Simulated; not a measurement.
Electron–phonon coupling and T_c of SrN2 — the program, plane waves and PAW

Space group I4/mmm (No. 139), 3 atoms in the cell of the first input below: a = 4.156 Å, b = 4.156 Å, c = 4.156 Å, α = 124.90°, β = 124.90°, γ = 81.71°.

The structure is a measured one, not always of the ambient phase, relaxed without spin–orbit coupling to zero pressure (pressure 0.0 GPa with this functional, without spin–orbit coupling). Functional: PBE.

Input:

```yaml
crystal:
  lattice:
    - [-1.9224652666, 1.9224652666, 3.1438425059]
    - [1.9224652666, -1.9224652666, 3.1438425059]
    - [1.9224652666, 1.9224652666, -3.1438425059]
  atoms:
    - { symbol: Sr, position: [0.0, 0.0, 0.0] }
    - { symbol: "N", position: [0.4006189578, 0.4006189578, 0.0] }
    - { symbol: "N", position: [0.5993810422, 0.5993810422, 0.0] }
basis:
  ecutwfc: 420
  ecutrho_ratio: 4
kpoints:
  mp_grid: { grid: [12, 12, 12] }
hamiltonian:
  xc: pbe
scf:
  occupations: { method: methfessel_paxton, width: 0.2 }
output: {}
phonons:
  supercell: [2, 2, 2]
  qpath:
    path:
      - [[0.0, 0.0, 0.0], [0.0, 0.0, 0.5], [0.25, 0.25, 0.25], [0.0, 0.5, 0.0], [0.0, 0.0, 0.0], [0.5, 0.5, -0.5], [0.3434836, 0.6565164, -0.3434836]]
      - [[-0.3434836, 0.3434836, 0.3434836], [0.0, 0.0, 0.0]]
      - [[0.0, 0.0, 0.5], [-0.18696721, 0.18696721, 0.5]]
      - [[0.5, 0.5, -0.18696721], [0.5, 0.5, -0.5]]
    npoints: 6
  electrical_resistivity: { mesh: [24, 24, 24], temperatures: [50, 100, 200, 300, 500] }
  superconductivity: { mesh: [24, 24, 24], eliashberg_equations: false }
```

```bash
dft run input.yaml --threads 8 --pin off --max-ram 15360MiB --backend cpu --events-out ev --progress --plain --runs-dir out
```

Time: 4.1 min on 8 threads of Arm Neoverse V2, with other jobs on the host, peak memory 4.2 GiB.

On the finest mesh λ = 0.3247, ω_log = 22.123 meV, N(E_F) = 0.746 states per eV, spin and cell. λ by mesh: 24×24×24 0.325, 12×12×12 0.327, 6×6×6 0.299.

Problem. What T_c does McMillan's formula in the Allen–Dynes form give for μ* = 0.10?

Solution. T_c = (ω_log/1.2) exp[−1.04(1+λ)/(λ − μ*(1+0.62λ))] = (256.73 K/1.2) × exp(−1.3777/0.2046) = 0.25 K. By mesh, finest first, the same formula gives 0.25, 0.27, 0.12 K.

```json
{"μ*": "0.08", "McMillan (K)": "0.52", "Allen–Dynes with strong-coupling factors (K)": "0.52"}
{"μ*": "0.10", "McMillan (K)": "0.25", "Allen–Dynes with strong-coupling factors (K)": "0.26"}
{"μ*": "0.12", "McMillan (K)": "0.10", "Allen–Dynes with strong-coupling factors (K)": "0.11"}
{"μ*": "0.13", "McMillan (K)": "0.06", "Allen–Dynes with strong-coupling factors (K)": "0.06"}
{"μ*": "0.14", "McMillan (K)": "0.03", "Allen–Dynes with strong-coupling factors (K)": "0.03"}
{"μ*": "0.16", "McMillan (K)": "0.01", "Allen–Dynes with strong-coupling factors (K)": "0.01"}
{"μ*": "0.20", "McMillan (K)": "0.00", "Allen–Dynes with strong-coupling factors (K)": "0.00"}
```

Caveats: small supercell, couplings not converged in it; with so small a supercell and a typed μ*, T_c can miss a measured one by a factor of two or more.

With λ = 0.3247, SrN2 comes out as a weak-coupling metal, with at most a sub-kelvin transition for the μ* values considered. The attraction only modestly exceeds the Coulomb repulsion, so the exponent magnifies small changes: raising μ* from 0.08 to 0.12 lowers the McMillan T_c from 0.52 to 0.10 K. The strong-coupling factors hardly matter, as expected at this λ.

In the ionic picture, Sr²⁺ donates two electrons to N2, leaving the antibonding π* shell half filled, and the overlap of these orbitals between neighbouring dumbbells broadens it into a conducting band. Stretching the N–N bond should shift these states strongly, but its high frequency limits its contribution to λ. The much lower ω_log suggests that softer dumbbell librations and lattice modes carry substantial weight, though a mode-resolved coupling would be needed to confirm this. Spin fluctuations in the half-filled π* band, if appreciable, would weaken conventional pairing further, and the μ* scan doesn't establish their strength.
